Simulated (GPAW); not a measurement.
# HgS (Fm-3m) in GPAW: further runs

The runs below take HgS through single point, relaxation of cell and atoms, with PBE, RPBE+D4.

Program: GPAW 26.7.0. These are calculated values, not measurements. Logs are shortened: lines on timing, memory, paths and dates and some standing lists are left out, and cuts for length are marked. The log counts tension as positive stress, the text compression.

## Step 1: The crystal as given

Symmetry: Fm-3m, No. 225, cubic system. Conventional cell: a = 5.582 Å, b = 5.582 Å, c = 5.582 Å, α = 90.00°, β = 90.00°, γ = 90.00°. Around Hg (site symmetry m-3m) lie 6 S at 2.79 Å. S (site symmetry m-3m) is surrounded by 6 Hg at 2.79 Å.

Measurements of this composition are mostly on another form, of space group No. 152.

## Step 2: Single point, PBE

The input, run.py:

```python
from ase.dft.bandgap import bandgap
from ase.io import read, write
from ase.units import GPa
from gpaw import GPAW, PW

atoms = read('POSCAR')

calc = GPAW(mode=PW(600),
            xc='PBE',
            kpts={'size': (8, 8, 8), 'gamma': True},
            occupations={'name': 'methfessel-paxton', 'order': 0, 'width': 0.012},
            nbands=18,
            convergence={'density': 1e-05, 'energy': 1e-05},
            maxiter=150,
            txt='gpaw.txt')
atoms.calc = calc
energy = atoms.get_potential_energy()
forces = atoms.get_forces()
stress = atoms.get_stress()
calc.write('gs.gpw')
write('result.traj', atoms)
print(f'Energy: {energy:.6f} eV')
print('Forces (eV/A):')
print(forces.round(4))
print('Stress (GPa):', (stress / GPa).round(3))
print('Fermi level:', round(calc.get_fermi_level(), 4), 'eV')
print(f'Gap: {bandgap(calc)[0]:.4f} eV, direct: {bandgap(calc, direct=True)[0]:.4f} eV')
```

The input, POSCAR:

```
HgS
1.0
    0.0000000000      2.7907650000      2.7907650000
    2.7907650000      0.0000000000      2.7907650000
    2.7907650000      2.7907650000      0.0000000000
Hg S
1 1
Direct
    0.0000000000      0.0000000000      0.0000000000
    0.5000000000      0.5000000000      0.5000000000
```

Potentials or basis: GPAW PAW data sets (gpaw-data 1.2.1), pw.

Run with:

```bash
$ OMP_NUM_THREADS=1 python run.py
```

gpaw.txt:

```text
__  _  _
 | _ |_)|_||  |
 |__||  | ||/\| - 26.7.0

Input parameters:
  mode=PW(ecut=600.0),
  convergence={'density': 1e-05, 'energy': 1e-05},
  kpts=MonkhorstPack(size=(8, 8, 8), gamma=True),
  maxiter=150,
  nbands=18,
  occupations=Occupations(name='methfessel-paxton', order=0, width=0.012),
  xc=XC(name='PBE')

Diagonalizing LCAO Hamiltonian
Converting LCAO to pw mode

                S

       Hg

Atoms  # Å, Bohr magnetons
|   | symbol |        x |        y |        z |    initial magnetic moments |
|---|--------|----------|----------|----------|-----------------------------|
| 0 |     Hg | 0.000000 | 0.000000 | 0.000000 | ( 0.0000,  0.0000,  0.0000) |
| 1 |      S | 2.790765 | 2.790765 | 2.790765 | ( 0.0000,  0.0000,  0.0000) |

Unit cell  # Å
| periodic |        x |        y |        z |  lengths |    angles |
|----------|----------|----------|----------|----------|-----------|
|      yes | 0.000000 | 2.790765 | 2.790765 | 3.946738 | 60.000000 |
|      yes | 2.790765 | 0.000000 | 2.790765 | 3.946738 | 60.000000 |
|      yes | 2.790765 | 2.790765 | 0.000000 | 3.946738 | 60.000000 |

Number of symmetries: 48
Symmetry operations  # r_c * U_cc + t_c -> r_c
|    | kind |            matrix            |
|----|------|------------------------------|
|  0 |  σ   |  1, 0, 0,  1, 0,-1,  1,-1, 0 |
|  1 |  C2  |  1, 0, 0,  1,-1, 0,  1, 0,-1 |
|  2 |  E   |  1, 0, 0,  0, 1, 0,  0, 0, 1 |
|  3 |  σ   |  1, 0, 0,  0, 0, 1,  0, 1, 0 |
|  4 |  C4  |  1, 0,-1,  1, 0, 0,  1,-1, 0 |
|  5 |  S6  |  1, 0,-1,  1,-1, 0,  1, 0, 0 |
|  6 |  σ   |  1, 0,-1,  0, 1,-1,  0, 0,-1 |
|  7 |  C3  |  1, 0,-1,  0, 0,-1,  0, 1,-1 |
|  8 |  S6  |  1,-1, 0,  1, 0, 0,  1, 0,-1 |
|  9 |  C4  |  1,-1, 0,  1, 0,-1,  1, 0, 0 |
| 10 |  C3  |  1,-1, 0,  0,-1, 1,  0,-1, 0 |
| 11 |  σ   |  1,-1, 0,  0,-1, 0,  0,-1, 1 |
| 12 |  σ   |  0, 1, 0,  1, 0, 0,  0, 0, 1 |
| 13 |  C4  |  0, 1, 0,  0, 1,-1, -1, 1, 0 |
| 14 |  C3  |  0, 1, 0,  0, 0, 1,  1, 0, 0 |
| 15 |  S6  |  0, 1, 0, -1, 1, 0,  0, 1,-1 |
| 16 |  C2  |  0, 1,-1,  1, 0,-1,  0, 0,-1 |
| 17 |  σ   |  0, 1,-1,  0, 1, 0, -1, 1, 0 |
| 18 |  S4  |  0, 1,-1,  0, 0,-1,  1, 0,-1 |
| 19 |  C4  |  0, 1,-1, -1, 1, 0,  0, 1, 0 |
| 20 |  C3  |  0, 0, 1,  1, 0, 0,  0, 1, 0 |
| 21 |  σ   |  0, 0, 1,  0, 1, 0,  1, 0, 0 |
| 22 |  S6  |  0, 0, 1,  0,-1, 1, -1, 0, 1 |
| 23 |  C4  |  0, 0, 1, -1, 0, 1,  0,-1, 1 |
| 24 |  S4  |  0, 0,-1,  1, 0,-1,  0, 1,-1 |
| 25 |  C3  |  0, 0,-1,  0, 1,-1,  1, 0,-1 |
| 26 |  C2  |  0, 0,-1,  0,-1, 0, -1, 0, 0 |
| 27 |  S6  |  0, 0,-1, -1, 0, 0,  0,-1, 0 |
| 28 |  S4  |  0,-1, 1,  1,-1, 0,  0,-1, 0 |
| 29 |  C4  |  0,-1, 1,  0, 0, 1, -1, 0, 1 |
| 30 |  C2  |  0,-1, 1,  0,-1, 0,  1,-1, 0 |
| 31 |  σ   |  0,-1, 1, -1, 0, 1,  0, 0, 1 |
| 32 |  C3  |  0,-1, 0,  1,-1, 0,  0,-1, 1 |
| 33 |  S6  |  0,-1, 0,  0, 0,-1, -1, 0, 0 |
| 34 |  S4  |  0,-1, 0,  0,-1, 1,  1,-1, 0 |
| 35 |  C2  |  0,-1, 0, -1, 0, 0,  0, 0,-1 |
| 36 |  C2  | -1, 1, 0,  0, 1, 0,  0, 1,-1 |
| 37 |  S6  | -1, 1, 0,  0, 1,-1,  0, 1, 0 |
| 38 |  S4  | -1, 1, 0, -1, 0, 1, -1, 0, 0 |
| 39 |  C3  | -1, 1, 0, -1, 0, 0, -1, 0, 1 |
| 40 |  S6  | -1, 0, 1,  0, 0, 1,  0,-1, 1 |
| 41 |  C2  | -1, 0, 1,  0,-1, 1,  0, 0, 1 |
| 42 |  C3  | -1, 0, 1, -1, 1, 0, -1, 0, 0 |
| 43 |  S4  | -1, 0, 1, -1, 0, 0, -1, 1, 0 |
| 44 |  C2  | -1, 0, 0,  0, 0,-1,  0,-1, 0 |
| 45 |  i   | -1, 0, 0,  0,-1, 0,  0, 0,-1 |
| 46 |  σ   | -1, 0, 0, -1, 1, 0, -1, 0, 1 |
| 47 |  C2  | -1, 0, 0, -1, 0, 1, -1, 1, 0 |

BZ-sampling:
  Number of BZ points: 512
  Number of IBZ points: 29

  Monkhorst-Pack size: [8, 8, 8]
  Monkhorst-Pack shift: [0.0625, 0.0625, 0.0625]

K-points  # in reciprocal-cell coordinates
|     |                                coordinates |     weight |
|-----|--------------------------------------------|------------|
|   0 | (  0.00000000,   0.00000000,   0.00000000) | 0.00195312 |
|   1 | (  0.12500000,   0.12500000,   0.00000000) | 0.01171875 |
|   2 | (  0.12500000,   0.12500000,   0.12500000) | 0.01562500 |
|   3 | (  0.25000000,   0.12500000,   0.12500000) | 0.02343750 |
|   4 | (  0.25000000,   0.25000000,   0.00000000) | 0.01171875 |
|   5 | (  0.25000000,   0.25000000,   0.12500000) | 0.04687500 |
|   6 | (  0.25000000,   0.25000000,   0.25000000) | 0.01562500 |
|   7 | (  0.37500000,   0.25000000,  -0.37500000) | 0.04687500 |
|   8 | (  0.37500000,   0.25000000,   0.12500000) | 0.04687500 |
|   9 | (  0.37500000,   0.25000000,   0.25000000) | 0.04687500 |
| ... |                                            |            |
|  28 | (  0.50000000,   0.50000000,   0.50000000) | 0.00781250 |

Plane wave coefficients: 1475
Cutoff: 600.0 eV

Spin-components: 1 (collinear spins)
Bands:           18
Projectors:      11
Spin-degeneracy: 2
Datatype:        complex128

Parallelization:
  kpt:    1
  domain: 1
  band:   1

Density:
  Valence electrons: 24.0
  Components: 1
  Grid points: [24 24 24]
  Charge: 0.0  # |e|

Potential:
  Grid points: [24 24 24]

species:
  Hg:
    name:    Mercury
    Z:       80.0
    valence: 18
    core:    62
    charge:  0.0  # [|e|]
    compensation charges:
      type: gauss
      rc: 0.41  # [Å]
      lmax: 2
    cutoffs:
      filter: 2.17  # [Å]
      core: 2.06  # [Å]
    projectors
    | kind |    occ | energy [eV] | rcut [Å] |
    |------|--------|-------------|----------|
    |   6s |  2.000 |      -6.783 |    1.307 |
    |   5p |  6.000 |     -66.572 |    1.291 |
    |   6p |  0.000 |      -1.056 |    1.291 |
    |   5d | 10.000 |      -9.891 |    1.302 |
    |    s |        |      20.429 |    1.307 |
    |    d |        |      17.320 |    1.302 |

    Using partial waves for Hg as LCAO basis

  S:
    name:    Sulfur
    Z:       16.0
    valence: 6
    core:    10
    charge:  0.0  # [|e|]
    compensation charges:
      type: gauss
      rc: 0.24  # [Å]
      lmax: 2
    cutoffs:
      filter: 1.77  # [Å]
      core: 1.66  # [Å]
    projectors
    | kind |    occ | energy [eV] | rcut [Å] |
    |------|--------|-------------|----------|
    |   3s |  2.000 |     -17.254 |    0.974 |
    |   3p |  4.000 |      -7.008 |    0.979 |
    |    s |        |       9.957 |    0.974 |
    |    p |        |      20.203 |    0.979 |
    |    d |        |       0.000 |    0.900 |

    Using partial waves for S as LCAO basis

Reference energy: -544013.398625  # eV

eigensolver:
  PPCG
  Converge bands: occupied
  niter=2

density mixing:
  MSR1-Mixer
  Pratt-step length: 0.05
  Maximum mixing coefficient: 0.75
  Old densities: 10
  SVD Regularization: 0.005
  Good broyden scale: 1.0
  Trust region scale: 1.0
  Backstep threshold: 4.0
  History deletion threshold: 6.0
  Fourier metric: weight=20.0, sigma=0.015

occupation numbers:
  Methfessel-Paxton:
    width: 0.0120  # eV
    order: 0

poisson solver:
  ecut: 4800.0  # eV

xc functional:
  name: PBE with 2 nearest neighbor stencil

convergence criteria:
- Maximum integral of absolute [dens]ity change: 1e-05 electrons / valence electron
- Maximum [total energy] change in last 3 cyles: 1e-05 eV / valence electron
- Maximum integral of absolute [eigenst]ate change: 4e-08 eV^2 / valence electron
maximum number of iterations: 150

SCF iterations
|iter     | |      energy | eigst |  dens |
|---------|-|-------------|-------|-------|
|iter:   1| |   -5.345040 | -0.18 |       |
|iter:   2| |   -5.241312 | -2.13 | -1.26 |
|iter:   3| |   -4.998245 | -1.93 | -1.32 |
|iter:   4| |   -5.012847 | -2.64 | -1.74 |
|iter:   5| |   -5.021531 | -3.06 | -2.12 |
|iter:   6| |   -5.022253 | -4.23 | -3.00 |
|iter:   7| |   -5.022322 | -5.23 | -3.74 |
|iter:   8| |   -5.022326c| -6.24 | -4.19 |
|iter:   9| |   -5.022326c| -8.06c| -5.12c|

Converged in 9 steps
Energy contributions relative to reference atoms: (reference = -544013.398625)

Energy contributions:
  Kinetic:          26.970071
  Coulomb:         -22.137828
  Zero:             -2.105545
  External:          0.000000
  Xc:               -7.748961
  Entropy:          -0.000127
  Spinorbit:         0.000000
  ----------------------------
  Free energy:      -5.022390
  Extrapolated:     -5.022326

dipole moment: (-19.090632, -19.090632, -19.090632)  # |e|*Ang

Fermi level: 5.690
Eigenvalues  # (at kpt = [0.000, 0.000, 0.000])
| band index |      eig [eV] | occ [0-2] |
|------------|---------------|-----------|
|          0 |       -56.937 |     2.000 |
|        ... |               |           |
|          5 |        -0.566 |     2.000 |
|          6 |        -0.566 |     2.000 |
|          7 |        -0.561 |     2.000 |
|          8 |        -0.561 |     2.000 |
|          9 |         4.495 |     2.000 |
|         10 |         4.495 |     2.000 |
|         11 |         4.495 |     2.000 |
|         12 |         4.960 |     2.000 |
|         13 |        15.255 |     0.000 |
|         14 |        15.255 |     0.000 |
|         15 |        15.255 |     0.000 |
|         16 |        16.690 |     0.000 |
|         17 |        16.690 |     0.000 |

No gap
No difference between direct/indirect transitions

Forces  # eV/Ang
|        x |       y |       z |
|----------|---------|---------|
| -0.00000 | 0.00000 | 0.00000 |  # Hg   0
| -0.00000 | 0.00000 | 0.00000 |  # S    1

Stress tensor  # eV/Ang^3
|        x |         y |         z |
|----------|-----------|-----------|
| 0.001790 |  0.000000 |  0.000000 |
| 0.000000 |  0.001790 | -0.000000 |
| 0.000000 | -0.000000 |  0.001790 |

# Writing to gs.gpw (mode='')
```

Wall time 29 s (1 thread of Arm Neoverse N1, shared host); peak memory 0.16 GiB.

Results:

```yaml
Free_energy: -5.0224 eV
Pressure: -0.3 GPa
Band_gap_on_the_k_mesh: none (metal or under the smearing width)
```

Levels at points of the mesh, in eV from the Fermi level:
```
           k point  band 10  band 11  band 12  band 13  band 14
(0.00, 0.00, 0.00)    -1.20    -1.20    -1.20    -0.73     9.57
(0.50, 0.50, 0.00)    -4.28    -2.41    -2.41    -1.44     6.72
(0.50, 0.50, 0.50)    -4.81     0.14     0.14     3.21     4.90
```

## Step 3: Relaxation of cell and atoms, RPBE+D4

The input, run.py:

```python
from ase import Atoms
from ase.calculators.mixing import SumCalculator
from ase.filters import FrechetCellFilter
from ase.io import write
from ase.optimize import BFGS
from dftd4.ase import DFTD4
from gpaw import GPAW, PW

atoms = Atoms(['Hg', 'S'],
              cell=[[0.0, 2.790765, 2.790765],
                    [2.790765, 0.0, 2.790765],
                    [2.790765, 2.790765, 0.0]],
              scaled_positions=[[0.0, 0.0, 0.0],
                                [0.5, 0.5, 0.5]],
              pbc=True)

calc = GPAW(mode=PW(600),
            xc='RPBE',
            kpts={'size': (8, 8, 8), 'gamma': True},
            occupations={'name': 'fermi-dirac', 'width': 0.05},
            nbands=18,
            convergence={'density': 1e-05, 'forces': 0.0001},
            maxiter=150,
            txt='gpaw.txt')
atoms.calc = SumCalculator([calc, DFTD4(method='rpbe')])
opt = BFGS(FrechetCellFilter(atoms), trajectory='relax.traj', logfile='-')
done = opt.run(fmax=0.05, steps=100)
calc.write('gs.gpw')
write('result.traj', atoms)
print('Converged:', done)
print('Cell:', atoms.cell.cellpar().round(4))
print('Volume:', round(atoms.get_volume(), 4))
print(atoms.get_scaled_positions().round(5))
```

Potentials or basis: the program's PAW data sets (release 1.2.1) made for this functional, pw.

Run with:

```bash
$ OMP_NUM_THREADS=1 python run.py
```

It took 73 s on 1 thread of Arm Neoverse V2, shared host; peak memory 0.23 GiB.

Results (log left out):

* Free energy: -5.8122 eV
* Relaxed volume: 20.55 Å³/atom
* Relaxed cell: a = 3.874 Å, b = 3.874 Å, c = 3.874 Å, α = 60.00°, β = 60.00°, γ = 60.00°
* Space group after relaxing (to 0.05 Å): Fm-3m (No. 225)
* Energy gained by relaxing: 12.6 meV/atom
* Ionic steps: 3
* Pressure after relaxing: 0.3 GPa
* Band gap on the k mesh: none (metal or under the smearing width)
* Dispersion energy per atom: -0.828 eV

Step by step:
```tsv
step	energy change (eV)	largest force (eV/Å)	pressure (GPa)	volume (Å³)
1	0.0000	0.0000	-3.54	43.47
2	-0.0089	0.0000	-2.92	43.03
3	-0.0253	0.0000	0.29	41.10
```

Final structure:
```
Hg S
1.0
     0.00000    2.73916    2.73916
     2.73916    0.00000    2.73916
     2.73916    2.73916    0.00000
Hg S
1 1
Direct
  0.00000 0.00000 0.00000
  0.50000 0.50000 0.50000
```

Levels at points of the mesh, in eV from the Fermi level:
```tsv
k point	band 8	band 9	band 10	band 11	band 12	band 13	band 14
(0.00, 0.00, 0.00)	-6.51	-6.51	-1.40	-1.40	-1.40	-0.49	9.57
(0.50, 0.00, 0.00)	-6.16	-6.16	-5.03	0.13	0.13	3.16	5.31
(0.50, 0.50, 0.00)	-6.04	-5.33	-4.70	-2.71	-2.71	-1.47	6.69
(0.50, 0.50, 0.50)	-6.16	-6.16	-5.03	0.13	0.13	3.16	5.31
```

Caveat: the real-space grid changes only in steps as the cell moves; pairwise dispersion overbinds metals, which lowers pressure and volume. The run has no spin-orbit coupling, so splittings on Hg are missing.
